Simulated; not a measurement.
## Which way does BeCl2 + MgI2 ⇌ BeI2 + MgCl2 run?

Plane-wave DFT with scalar-relativistic PAW potentials, cutoff 420 eV, Γ-centred meshes chosen by cell and gap, Gaussian smearing with energies taken to zero width. Every cell was relaxed (cell and atoms) in a run of its own, within the symmetry of its start. Functional: PBE.

Total energies hold large constants for each element; a whole number of eV per atom of each element is taken off below, which cancels in a balanced reaction.

| compound | lowest structure computed | structures tried | V (Å³/atom) | gap on mesh (eV) | E (eV per formula unit, common shift removed) |
| --- | --- | --- | --- | --- | --- |
| BeCl2 | Ibam | 7 | 29.74 | 6.24 | -5.0799 |
| MgI2 | P-3m1 | 6 | 40.24 | 3.63 | -2.8225 |
| BeI2 | Ibam | 4 | 45.50 | 4.23 | -1.3284 |
| MgCl2 | R-3m | 7 | 26.00 | 5.64 | -6.4123 |

Question: Work out the reaction energy at 0 K.

Answer: ΔE = E(BeI2) + E(MgCl2) − E(BeCl2) − E(MgI2) = 0.162 eV, or 16 kJ per mole of reaction (27 meV/atom). The left side is lower: Be takes Cl and Mg takes I. Pauling's electronegativities (Mg 1.31, Be 1.57; Cl 3.16, I 2.66) would pair Mg with Cl, the most ionic bond; the result goes the other way, so matching of sizes, lattice energies or covalent bonding outweigh it. All four are computed as solids; where they are solids at ordinary conditions entropy changes little. A lower structure that wasn't tried would shift the value, and mixed crystals may lie lower than either side.

Spin-orbit coupling is left out, which matters for the bands of heavy elements. An odd mesh misses points on the zone edge, so a gap read on it can be too wide. Each cell of BeCl2, BeI2, MgCl2, MgI2 holds layers, chains or molecules, and where no dispersion correction was added their binding is poorly described.

Time and hardware: 4 timed runs behind this (PBE cell relaxation; inputs of 3 to 6 atoms) took 10 to 73 s of wall time each, on one thread of various Arm Neoverse and Intel Xeon processors (where recorded). Launch command of the longest: `dft run input.yaml --threads 1 --pin off --max-ram 2560MiB --backend cpu --events-out ev --progress --plain --runs-dir out`. Some hosts were shared with other jobs. The program was a development build.
